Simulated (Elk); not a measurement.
## Band table of TiPt$_{3}$

```
Ti Pt
1.0
     3.92453    0.00000    0.00000
     0.00000    3.92453    0.00000
     0.00000    0.00000    3.92453
Ti Pt
1 3
Direct
  0.00000 0.00000 0.00000
  0.50000 0.50000 0.00000
  0.50000 0.00000 0.50000
  0.00000 0.50000 0.50000
```

Atom numbers follow the list: Ti1, Pt2, Pt3, Pt4.

Structure from Materials Project entry mp-12107 (possibly hypothetical), not relaxed further.

No spin–orbit coupling, which matters for the heavy atoms here.

All numbers below come from DFT, PBE, all-electron APW+lo, Dirac cores, scalar-relativistic bands in Elk 11.2.3 with local patches.

Numerical set-up: a Γ-centred 9×9×9 k mesh, Fermi–Dirac smearing of 0.0816 eV, R·Kmax = 8 on the mean sphere radius, lmax = 10, no spin polarisation; no run of a second program bears this one out, and levels, gaps and moments can depend on Elk's basis and start.

Path points, in fractions of the reciprocal vectors: Γ (0.000, 0.000, 0.000), X (0.000, 0.500, 0.000), M (0.500, 0.500, 0.000), R (0.500, 0.500, 0.500). Levels in eV from the Fermi level; bands 35 to 60, counted from the lowest band of the run. The gap is zero.

```
# k(1/Å) point b35 b36 b37 b38 b39 b40 b41 b42 b43 b44 b45 b46 b47 b48 b49 b50 b51 b52 b53 b54 b55 b56 b57 b58 b59 b60
0.000 Γ -10.04 -7.22 -6.86 -6.86 -6.56 -6.56 -6.56 -3.52 -3.52 -3.52 -1.64 -1.64 -0.50 0.05 0.05 0.05 1.41 1.41 1.59 1.59 1.59 2.03 2.03 2.03 8.23 8.23
0.067 - -10.02 -7.21 -6.86 -6.85 -6.55 -6.54 -6.54 -3.53 -3.51 -3.51 -1.66 -1.64 -0.52 -0.07 -0.07 0.05 1.29 1.40 1.51 1.51 1.57 2.03 2.22 2.22 8.19 8.33
0.133 - -9.95 -7.16 -6.83 -6.79 -6.53 -6.50 -6.50 -3.58 -3.49 -3.49 -1.72 -1.63 -0.59 -0.37 -0.37 0.05 0.97 1.36 1.38 1.38 1.52 2.03 2.61 2.61 8.07 8.58
0.200 - -9.83 -7.09 -6.79 -6.70 -6.49 -6.43 -6.43 -3.64 -3.46 -3.46 -1.81 -1.62 -0.76 -0.76 -0.69 0.05 0.50 1.22 1.22 1.31 1.44 2.03 3.09 3.09 7.90 8.87
0.267 - -9.68 -7.00 -6.74 -6.57 -6.43 -6.34 -6.34 -3.73 -3.42 -3.42 -1.94 -1.60 -1.18 -1.18 -0.83 -0.05 0.05 1.05 1.05 1.25 1.33 2.01 3.60 3.60 7.69 9.09
0.334 - -9.48 -6.89 -6.68 -6.41 -6.36 -6.22 -6.22 -3.84 -3.38 -3.38 -2.10 -1.59 -1.59 -1.59 -1.01 -0.64 0.05 0.85 0.85 1.17 1.20 2.01 4.15 4.15 7.48 9.17
0.400 - -9.25 -6.77 -6.62 -6.28 -6.22 -6.07 -6.07 -3.96 -3.34 -3.34 -2.29 -1.97 -1.97 -1.60 -1.22 -1.19 0.05 0.64 0.64 1.06 1.09 2.00 4.70 4.70 7.27 9.16
0.467 - -8.99 -6.67 -6.53 -6.19 -6.01 -5.90 -5.90 -4.09 -3.35 -3.35 -2.50 -2.29 -2.29 -1.77 -1.68 -1.32 0.05 0.44 0.44 0.92 1.01 2.00 5.26 5.26 7.09 9.10
0.534 - -8.70 -6.62 -6.41 -6.09 -5.79 -5.70 -5.70 -4.23 -3.45 -3.45 -2.74 -2.51 -2.51 -2.25 -1.87 -1.37 0.05 0.24 0.24 0.78 0.93 1.99 5.82 5.82 6.94 9.03
0.600 - -8.41 -6.61 -6.29 -6.00 -5.57 -5.49 -5.49 -4.35 -3.65 -3.65 -3.00 -2.61 -2.60 -2.60 -2.11 -1.36 0.05 0.08 0.08 0.66 0.87 1.99 6.36 6.36 6.82 8.97
0.667 - -8.14 -6.65 -6.18 -5.92 -5.38 -5.26 -5.26 -4.46 -3.90 -3.90 -3.25 -2.84 -2.61 -2.61 -2.32 -1.35 -0.06 -0.06 0.05 0.58 0.82 1.99 6.73 6.90 6.90 8.92
0.734 - -7.92 -6.71 -6.12 -5.86 -5.24 -5.05 -5.05 -4.53 -4.15 -4.15 -3.43 -2.98 -2.61 -2.61 -2.48 -1.34 -0.14 -0.14 0.05 0.52 0.79 1.99 6.68 7.39 7.39 8.56
0.801 X -7.83 -6.74 -6.09 -5.84 -5.19 -4.95 -4.95 -4.56 -4.26 -4.26 -3.49 -3.03 -2.60 -2.60 -2.53 -1.34 -0.17 -0.17 0.05 0.49 0.78 1.99 6.67 7.68 7.68 8.29
0.867 - -7.82 -6.73 -6.08 -5.83 -5.19 -4.95 -4.95 -4.55 -4.30 -4.26 -3.48 -3.09 -2.60 -2.53 -2.52 -1.38 -0.24 -0.13 0.09 0.50 0.79 1.95 6.41 7.73 7.89 7.89
0.934 - -7.76 -6.69 -6.03 -5.80 -5.18 -4.95 -4.95 -4.53 -4.39 -4.26 -3.47 -3.22 -2.59 -2.50 -2.38 -1.47 -0.39 -0.03 0.14 0.53 0.78 1.86 5.92 7.25 7.88 8.24
1.001 - -7.67 -6.64 -5.96 -5.76 -5.18 -4.96 -4.94 -4.51 -4.50 -4.26 -3.47 -3.36 -2.57 -2.46 -2.21 -1.62 -0.58 0.10 0.19 0.55 0.79 1.71 5.39 6.59 8.11 8.55
1.067 - -7.54 -6.57 -5.87 -5.70 -5.20 -4.97 -4.90 -4.65 -4.46 -4.25 -3.49 -3.48 -2.54 -2.43 -2.06 -1.79 -0.80 0.22 0.26 0.56 0.82 1.52 4.89 5.95 8.41 8.78
1.134 - -7.38 -6.49 -5.74 -5.62 -5.23 -4.97 -4.83 -4.79 -4.42 -4.25 -3.57 -3.53 -2.51 -2.43 -1.98 -1.93 -1.04 0.23 0.44 0.54 0.88 1.32 4.43 5.35 8.78 8.97
1.201 - -7.20 -6.41 -5.60 -5.53 -5.26 -4.98 -4.92 -4.76 -4.38 -4.24 -3.63 -3.58 -2.47 -2.46 -2.19 -1.85 -1.28 0.24 0.51 0.62 0.96 1.10 4.03 4.81 9.12 9.20
1.267 - -7.00 -6.34 -5.44 -5.44 -5.27 -5.04 -4.98 -4.70 -4.34 -4.24 -3.64 -3.63 -2.54 -2.42 -2.40 -1.83 -1.51 0.25 0.49 0.81 0.89 1.05 3.70 4.33 9.27 9.65
1.334 - -6.78 -6.28 -5.34 -5.28 -5.26 -5.14 -4.98 -4.67 -4.31 -4.24 -3.71 -3.57 -2.67 -2.60 -2.37 -1.88 -1.73 0.25 0.46 0.68 1.00 1.16 3.42 3.92 9.42 10.12
1.401 - -6.57 -6.24 -5.25 -5.25 -5.24 -5.07 -4.98 -4.66 -4.29 -4.24 -3.79 -3.44 -2.84 -2.76 -2.32 -1.98 -1.92 0.25 0.43 0.50 1.17 1.27 3.21 3.59 9.60 10.26
1.468 - -6.39 -6.22 -5.32 -5.20 -5.17 -4.98 -4.90 -4.68 -4.27 -4.24 -3.89 -3.28 -2.99 -2.89 -2.28 -2.13 -2.07 0.25 0.37 0.42 1.32 1.36 3.04 3.35 9.81 10.39
1.534 - -6.26 -6.21 -5.36 -5.17 -5.11 -4.98 -4.76 -4.70 -4.25 -4.25 -3.98 -3.12 -3.08 -2.99 -2.29 -2.24 -2.16 0.25 0.28 0.40 1.42 1.43 2.94 3.20 10.04 10.50
1.601 M -6.21 -6.21 -5.38 -5.16 -5.09 -4.98 -4.70 -4.70 -4.25 -4.25 -4.02 -3.11 -3.03 -3.03 -2.36 -2.23 -2.19 0.25 0.25 0.40 1.47 1.47 2.91 3.15 10.20 10.54
1.668 - -6.29 -6.19 -5.36 -5.17 -5.11 -4.98 -4.73 -4.73 -4.29 -4.21 -3.97 -3.10 -3.09 -3.01 -2.28 -2.25 -2.16 0.26 0.27 0.40 1.39 1.47 2.94 3.20 10.03 10.54
1.734 - -6.48 -6.12 -5.36 -5.21 -5.18 -4.96 -4.79 -4.78 -4.40 -4.11 -3.87 -3.21 -3.04 -2.92 -2.30 -2.11 -2.05 0.28 0.34 0.42 1.22 1.50 2.98 3.39 9.80 10.54
1.801 - -6.74 -6.01 -5.42 -5.28 -5.26 -4.91 -4.87 -4.82 -4.56 -3.97 -3.75 -3.29 -2.98 -2.78 -2.38 -1.90 -1.89 0.33 0.43 0.44 1.01 1.53 2.99 3.68 9.62 10.18
1.867 - -7.05 -5.90 -5.54 -5.40 -5.34 -4.92 -4.85 -4.83 -4.75 -3.79 -3.69 -3.25 -2.91 -2.60 -2.48 -1.71 -1.69 0.39 0.48 0.56 0.81 1.58 3.01 4.03 9.50 9.50
1.934 - -7.38 -5.85 -5.69 -5.53 -5.48 -4.96 -4.90 -4.86 -4.74 -3.66 -3.58 -3.11 -2.82 -2.59 -2.40 -1.51 -1.50 0.46 0.52 0.64 0.70 1.64 3.01 4.43 8.82 9.45
2.001 - -7.72 -5.88 -5.86 -5.66 -5.64 -5.17 -5.00 -4.67 -4.63 -3.61 -3.35 -2.91 -2.71 -2.71 -2.19 -1.34 -1.31 0.52 0.54 0.57 0.85 1.71 3.02 4.86 8.14 9.45
2.067 - -8.06 -6.04 -5.98 -5.81 -5.79 -5.38 -5.16 -4.51 -4.36 -3.54 -3.09 -2.83 -2.67 -2.59 -1.97 -1.21 -1.10 0.47 0.63 0.64 1.01 1.78 3.02 5.33 7.46 9.50
2.134 - -8.39 -6.22 -6.10 -5.98 -5.91 -5.58 -5.36 -4.38 -3.96 -3.46 -2.95 -2.81 -2.46 -2.42 -1.74 -1.12 -0.91 0.50 0.69 0.74 1.17 1.85 3.02 5.82 6.79 9.57
2.200 - -8.70 -6.40 -6.24 -6.13 -6.04 -5.77 -5.57 -4.24 -3.51 -3.41 -3.06 -2.50 -2.33 -2.16 -1.52 -1.03 -0.72 0.59 0.77 0.84 1.32 1.91 3.00 6.13 6.32 9.66
2.267 - -8.99 -6.58 -6.37 -6.28 -6.15 -5.95 -5.79 -4.11 -3.38 -3.16 -3.01 -2.20 -2.17 -1.95 -1.31 -0.87 -0.55 0.72 0.84 0.95 1.47 1.97 2.97 5.49 6.81 9.78
2.334 - -9.26 -6.73 -6.49 -6.41 -6.25 -6.10 -6.00 -3.97 -3.38 -3.25 -2.48 -2.07 -1.82 -1.80 -1.11 -0.60 -0.40 0.87 0.92 1.05 1.60 2.01 2.92 4.86 7.27 9.72
2.400 - -9.49 -6.88 -6.60 -6.53 -6.34 -6.24 -6.17 -3.85 -3.40 -3.33 -1.95 -1.94 -1.73 -1.45 -0.93 -0.27 -0.24 1.01 1.02 1.15 1.73 2.02 2.85 4.25 7.66 9.41
2.467 - -9.68 -7.00 -6.69 -6.63 -6.42 -6.35 -6.32 -3.74 -3.43 -3.40 -1.85 -1.69 -1.40 -1.07 -0.78 -0.16 0.16 1.10 1.15 1.24 1.83 1.99 2.74 3.67 7.94 9.08
2.533 - -9.84 -7.09 -6.77 -6.73 -6.48 -6.44 -6.43 -3.65 -3.46 -3.45 -1.76 -1.66 -0.90 -0.69 -0.64 -0.07 0.58 1.18 1.27 1.32 1.92 1.93 2.59 3.12 8.11 8.75
2.600 - -9.95 -7.16 -6.82 -6.80 -6.52 -6.51 -6.50 -3.58 -3.49 -3.49 -1.70 -1.65 -0.60 -0.39 -0.33 0.00 0.99 1.27 1.36 1.41 1.82 1.98 2.40 2.63 8.19 8.48
2.666 - -10.02 -7.21 -6.85 -6.85 -6.55 -6.55 -6.54 -3.54 -3.51 -3.51 -1.65 -1.64 -0.53 -0.07 -0.06 0.04 1.33 1.35 1.44 1.52 1.68 2.02 2.19 2.23 8.23 8.30
2.733 Γ -10.04 -7.22 -6.86 -6.86 -6.56 -6.56 -6.56 -3.52 -3.52 -3.52 -1.64 -1.64 -0.50 0.05 0.05 0.05 1.41 1.41 1.59 1.59 1.59 2.03 2.03 2.03 8.23 8.23
2.799 - -10.02 -7.21 -6.85 -6.85 -6.55 -6.55 -6.55 -3.54 -3.51 -3.51 -1.65 -1.65 -0.52 -0.06 -0.06 0.03 1.36 1.36 1.37 1.61 1.61 2.10 2.10 2.24 8.26 8.26
2.865 - -9.95 -7.17 -6.81 -6.81 -6.52 -6.51 -6.51 -3.58 -3.49 -3.49 -1.67 -1.67 -0.59 -0.36 -0.36 -0.01 1.00 1.30 1.30 1.59 1.59 2.27 2.27 2.54 8.34 8.34
2.931 - -9.84 -7.10 -6.75 -6.75 -6.48 -6.44 -6.44 -3.65 -3.46 -3.46 -1.71 -1.71 -0.76 -0.76 -0.71 -0.06 0.62 1.24 1.24 1.52 1.52 2.49 2.49 2.84 8.44 8.44
2.997 - -9.69 -7.00 -6.67 -6.67 -6.42 -6.34 -6.34 -3.74 -3.41 -3.41 -1.76 -1.76 -1.21 -1.21 -0.89 -0.12 0.24 1.14 1.14 1.42 1.42 2.69 2.69 3.10 8.51 8.51
3.063 - -9.50 -6.88 -6.58 -6.58 -6.34 -6.21 -6.21 -3.85 -3.37 -3.37 -1.83 -1.83 -1.68 -1.68 -1.12 -0.16 -0.12 1.01 1.01 1.35 1.35 2.86 2.86 3.32 8.50 8.50
3.129 - -9.28 -6.75 -6.48 -6.48 -6.24 -6.04 -6.04 -3.98 -3.32 -3.32 -2.17 -2.17 -1.88 -1.88 -1.38 -0.46 -0.19 0.85 0.85 1.30 1.30 2.99 2.99 3.49 8.38 8.38
3.195 - -9.03 -6.60 -6.38 -6.38 -6.12 -5.85 -5.85 -4.11 -3.28 -3.28 -2.62 -2.62 -1.97 -1.97 -1.67 -0.76 -0.22 0.69 0.69 1.27 1.27 3.08 3.08 3.61 8.14 8.14
3.261 - -8.76 -6.46 -6.28 -6.28 -5.97 -5.62 -5.62 -4.24 -3.30 -3.30 -2.99 -2.99 -2.05 -2.05 -1.97 -1.02 -0.25 0.54 0.54 1.24 1.24 3.13 3.13 3.68 7.85 7.85
3.327 - -8.48 -6.33 -6.19 -6.19 -5.80 -5.38 -5.38 -4.34 -3.53 -3.53 -3.12 -3.12 -2.27 -2.13 -2.13 -1.22 -0.27 0.41 0.41 1.21 1.21 3.14 3.14 3.69 7.52 7.52
3.393 - -8.21 -6.23 -6.14 -6.14 -5.60 -5.12 -5.12 -4.40 -3.81 -3.81 -3.13 -3.13 -2.57 -2.21 -2.21 -1.37 -0.30 0.32 0.32 1.18 1.18 3.12 3.12 3.64 7.19 7.19
3.459 - -7.97 -6.17 -6.13 -6.13 -5.37 -4.89 -4.89 -4.38 -4.00 -4.00 -3.15 -3.15 -2.85 -2.30 -2.30 -1.47 -0.32 0.27 0.27 1.16 1.16 3.05 3.05 3.54 6.87 6.87
3.525 - -7.76 -6.19 -6.19 -6.17 -5.14 -4.74 -4.74 -4.25 -4.00 -4.00 -3.18 -3.18 -3.12 -2.38 -2.38 -1.51 -0.34 0.26 0.26 1.14 1.14 2.95 2.95 3.38 6.57 6.57
3.591 - -7.59 -6.31 -6.31 -6.23 -4.90 -4.67 -4.67 -4.00 -3.82 -3.82 -3.37 -3.21 -3.21 -2.44 -2.44 -1.50 -0.36 0.29 0.29 1.13 1.13 2.80 2.80 3.18 6.31 6.31
3.657 - -7.47 -6.47 -6.47 -6.33 -4.65 -4.62 -4.62 -3.65 -3.59 -3.58 -3.58 -3.24 -3.24 -2.48 -2.48 -1.44 -0.38 0.33 0.33 1.11 1.11 2.62 2.62 2.94 6.08 6.08
3.723 - -7.39 -6.65 -6.65 -6.44 -4.57 -4.57 -4.41 -3.80 -3.41 -3.41 -3.21 -3.20 -3.20 -2.45 -2.45 -1.34 -0.39 0.37 0.37 1.10 1.10 2.40 2.40 2.67 5.91 5.91
3.789 - -7.34 -6.83 -6.83 -6.56 -4.51 -4.51 -4.18 -3.97 -3.41 -3.41 -3.08 -3.08 -2.74 -2.29 -2.29 -1.22 -0.41 0.39 0.39 1.10 1.10 2.17 2.17 2.36 5.77 5.77
3.855 - -7.31 -6.98 -6.98 -6.66 -4.46 -4.46 -4.11 -3.97 -3.45 -3.45 -3.01 -3.01 -2.24 -2.02 -2.02 -1.08 -0.42 0.37 0.37 1.11 1.11 1.95 1.95 2.06 5.66 5.66
3.922 - -7.29 -7.11 -7.11 -6.75 -4.42 -4.42 -4.23 -3.80 -3.49 -3.49 -2.98 -2.98 -1.75 -1.67 -1.67 -0.94 -0.43 0.26 0.26 1.14 1.14 1.76 1.76 1.76 5.59 5.59
3.988 - -7.29 -7.21 -7.21 -6.81 -4.39 -4.39 -4.31 -3.66 -3.52 -3.52 -2.97 -2.97 -1.32 -1.30 -1.30 -0.81 -0.44 0.07 0.07 1.16 1.16 1.48 1.63 1.63 5.54 5.54
4.054 - -7.29 -7.27 -7.27 -6.85 -4.38 -4.38 -4.36 -3.58 -3.54 -3.54 -2.96 -2.96 -1.01 -0.93 -0.93 -0.70 -0.44 -0.20 -0.20 1.18 1.18 1.27 1.56 1.56 5.52 5.52
4.120 R -7.28 -7.28 -7.28 -6.87 -4.37 -4.37 -4.37 -3.55 -3.55 -3.55 -2.96 -2.96 -0.90 -0.66 -0.66 -0.66 -0.44 -0.44 -0.44 1.19 1.19 1.19 1.54 1.54 5.51 5.51
4.186 - -7.28 -7.27 -7.26 -6.85 -4.38 -4.37 -4.36 -3.57 -3.55 -3.54 -2.97 -2.95 -1.02 -0.93 -0.92 -0.71 -0.44 -0.20 -0.19 1.18 1.18 1.28 1.54 1.58 5.50 5.55
4.253 - -7.27 -7.24 -7.19 -6.81 -4.40 -4.39 -4.31 -3.65 -3.56 -3.50 -2.99 -2.94 -1.41 -1.29 -1.19 -0.87 -0.46 0.08 0.09 1.14 1.17 1.50 1.54 1.71 5.48 5.66
4.319 - -7.25 -7.18 -7.08 -6.75 -4.44 -4.41 -4.23 -3.75 -3.57 -3.45 -3.03 -2.93 -1.89 -1.64 -1.45 -1.09 -0.48 0.30 0.31 1.09 1.14 1.53 1.80 1.94 5.45 5.82
4.386 - -7.23 -7.10 -6.92 -6.65 -4.49 -4.44 -4.12 -3.88 -3.60 -3.37 -3.09 -2.93 -2.41 -1.97 -1.71 -1.33 -0.51 0.45 0.46 1.02 1.11 1.52 2.16 2.28 5.40 6.00
4.453 - -7.21 -7.01 -6.73 -6.54 -4.58 -4.48 -4.01 -3.98 -3.65 -3.27 -3.18 -2.95 -2.94 -2.26 -1.96 -1.53 -0.54 0.53 0.53 0.93 1.07 1.48 2.58 2.68 5.35 6.17
4.519 - -7.20 -6.91 -6.51 -6.41 -4.71 -4.54 -4.11 -3.80 -3.73 -3.45 -3.30 -3.15 -3.01 -2.48 -2.20 -1.67 -0.59 0.55 0.59 0.85 1.02 1.44 3.03 3.14 5.29 6.31
4.586 - -7.19 -6.81 -6.26 -6.26 -4.88 -4.61 -4.19 -3.93 -3.83 -3.59 -3.48 -3.12 -3.02 -2.62 -2.42 -1.71 -0.63 0.52 0.63 0.76 0.95 1.39 3.51 3.63 5.24 6.43
4.652 - -7.20 -6.71 -6.10 -6.00 -5.06 -4.69 -4.39 -4.21 -3.96 -3.68 -3.36 -3.25 -2.88 -2.69 -2.62 -1.70 -0.68 0.46 0.65 0.69 0.88 1.35 4.02 4.14 5.20 6.52
4.719 - -7.23 -6.63 -5.93 -5.73 -5.25 -4.78 -4.77 -4.25 -4.11 -3.91 -3.35 -3.11 -2.81 -2.72 -2.71 -1.69 -0.72 0.37 0.65 0.68 0.80 1.30 4.53 4.66 5.18 6.59
4.786 - -7.28 -6.57 -5.76 -5.47 -5.43 -5.09 -4.87 -4.26 -4.25 -4.12 -3.41 -2.97 -2.86 -2.71 -2.54 -1.70 -0.74 0.28 0.64 0.70 0.72 1.29 5.05 5.19 5.20 6.67
4.852 - -7.36 -6.55 -5.60 -5.59 -5.34 -5.21 -4.95 -4.36 -4.32 -4.27 -3.44 -3.12 -2.70 -2.67 -2.33 -1.76 -0.73 0.18 0.62 0.64 0.72 1.32 5.23 5.56 5.74 6.77
4.919 - -7.46 -6.56 -5.75 -5.53 -5.43 -5.03 -4.96 -4.50 -4.44 -4.27 -3.44 -3.24 -2.67 -2.56 -2.09 -1.86 -0.68 0.09 0.51 0.63 0.74 1.42 5.33 6.07 6.28 6.91
4.985 - -7.57 -6.60 -5.87 -5.66 -5.28 -5.09 -4.74 -4.65 -4.48 -4.26 -3.40 -3.33 -2.65 -2.50 -2.01 -1.85 -0.59 0.00 0.40 0.60 0.76 1.56 5.49 6.55 6.82 7.09
5.052 - -7.68 -6.65 -5.96 -5.75 -5.15 -5.14 -4.78 -4.55 -4.51 -4.26 -3.40 -3.32 -2.63 -2.49 -2.18 -1.64 -0.46 -0.07 0.29 0.57 0.77 1.72 5.74 6.98 7.33 7.34
5.118 - -7.76 -6.69 -6.03 -5.80 -5.17 -5.04 -4.87 -4.53 -4.40 -4.26 -3.45 -3.21 -2.61 -2.50 -2.36 -1.48 -0.33 -0.12 0.18 0.53 0.79 1.86 6.06 7.34 7.65 7.80
5.185 - -7.82 -6.73 -6.08 -5.83 -5.19 -4.97 -4.93 -4.55 -4.30 -4.26 -3.48 -3.09 -2.60 -2.52 -2.52 -1.38 -0.22 -0.16 0.09 0.50 0.78 1.95 6.43 7.59 8.01 8.02
5.252 X -7.83 -6.74 -6.09 -5.84 -5.19 -4.95 -4.95 -4.56 -4.26 -4.26 -3.49 -3.03 -2.60 -2.60 -2.53 -1.34 -0.17 -0.17 0.05 0.49 0.78 1.99 6.67 7.68 7.68 8.29
6.384 R -7.28 -7.28 -7.28 -6.87 -4.37 -4.37 -4.37 -3.55 -3.55 -3.55 -2.96 -2.96 -0.90 -0.66 -0.66 -0.66 -0.44 -0.44 -0.44 1.19 1.19 1.19 1.54 1.54 5.51 5.51
6.445 - -7.27 -7.27 -7.27 -6.85 -4.37 -4.37 -4.36 -3.56 -3.55 -3.55 -2.97 -2.95 -0.99 -0.90 -0.90 -0.71 -0.46 -0.21 -0.21 1.18 1.18 1.27 1.53 1.59 5.54 5.55
6.507 - -7.24 -7.24 -7.23 -6.82 -4.38 -4.38 -4.33 -3.59 -3.55 -3.55 -3.01 -2.93 -1.23 -1.23 -1.23 -0.85 -0.51 0.08 0.08 1.15 1.15 1.47 1.49 1.72 5.64 5.65
6.568 - -7.19 -7.19 -7.17 -6.76 -4.40 -4.40 -4.28 -3.64 -3.56 -3.56 -3.07 -2.89 -1.56 -1.56 -1.55 -1.05 -0.60 0.33 0.33 1.11 1.11 1.41 1.72 1.90 5.81 5.83
6.630 - -7.12 -7.12 -7.08 -6.68 -4.43 -4.43 -4.20 -3.70 -3.56 -3.56 -3.17 -2.83 -1.90 -1.89 -1.89 -1.28 -0.72 0.53 0.53 1.08 1.08 1.31 1.98 2.11 6.06 6.09
6.692 - -7.03 -7.03 -6.96 -6.58 -4.46 -4.46 -4.11 -3.77 -3.56 -3.56 -3.29 -2.77 -2.27 -2.20 -2.20 -1.50 -0.87 0.64 0.64 1.09 1.09 1.20 2.21 2.32 6.39 6.42
6.753 - -6.93 -6.93 -6.83 -6.46 -4.50 -4.50 -4.00 -3.85 -3.57 -3.57 -3.44 -2.69 -2.65 -2.49 -2.49 -1.71 -1.03 0.65 0.65 1.08 1.15 1.15 2.41 2.51 6.79 6.82
6.815 - -6.81 -6.81 -6.66 -6.31 -4.54 -4.54 -3.94 -3.87 -3.62 -3.60 -3.60 -3.01 -2.73 -2.73 -2.60 -1.89 -1.22 0.60 0.60 0.94 1.23 1.23 2.56 2.69 7.27 7.29
6.876 - -6.68 -6.68 -6.48 -6.15 -4.59 -4.59 -4.05 -3.83 -3.73 -3.67 -3.67 -3.34 -2.90 -2.90 -2.52 -2.04 -1.42 0.52 0.52 0.81 1.31 1.31 2.68 2.83 7.80 7.82
6.938 - -6.55 -6.55 -6.27 -5.96 -4.64 -4.64 -4.19 -4.07 -3.80 -3.80 -3.63 -3.58 -3.00 -3.00 -2.43 -2.16 -1.62 0.44 0.44 0.68 1.37 1.37 2.77 2.95 8.37 8.40
7.000 - -6.42 -6.42 -6.04 -5.76 -4.67 -4.67 -4.38 -4.31 -3.95 -3.95 -3.84 -3.42 -3.03 -3.03 -2.35 -2.25 -1.82 0.36 0.36 0.57 1.41 1.41 2.83 3.03 8.96 9.01
7.061 - -6.31 -6.31 -5.80 -5.55 -4.69 -4.69 -4.64 -4.56 -4.10 -4.10 -3.95 -3.27 -3.04 -3.04 -2.32 -2.29 -2.00 0.30 0.30 0.48 1.44 1.44 2.87 3.09 9.53 9.63
7.123 - -6.24 -6.24 -5.55 -5.33 -4.91 -4.81 -4.70 -4.70 -4.21 -4.21 -4.00 -3.16 -3.04 -3.04 -2.35 -2.25 -2.14 0.26 0.26 0.42 1.46 1.46 2.90 3.13 10.00 10.22
7.184 M -6.21 -6.21 -5.38 -5.16 -5.09 -4.98 -4.70 -4.70 -4.25 -4.25 -4.02 -3.11 -3.03 -3.03 -2.36 -2.23 -2.19 0.25 0.25 0.40 1.47 1.47 2.91 3.15 10.20 10.54
```

Time and hardware: the Elk run behind this (4 atoms in its input) took 5.7 min on one thread of Arm Neoverse N1. Launch command: `OMP_NUM_THREADS=1 elk`. The host was shared with other jobs, which can slow a run.
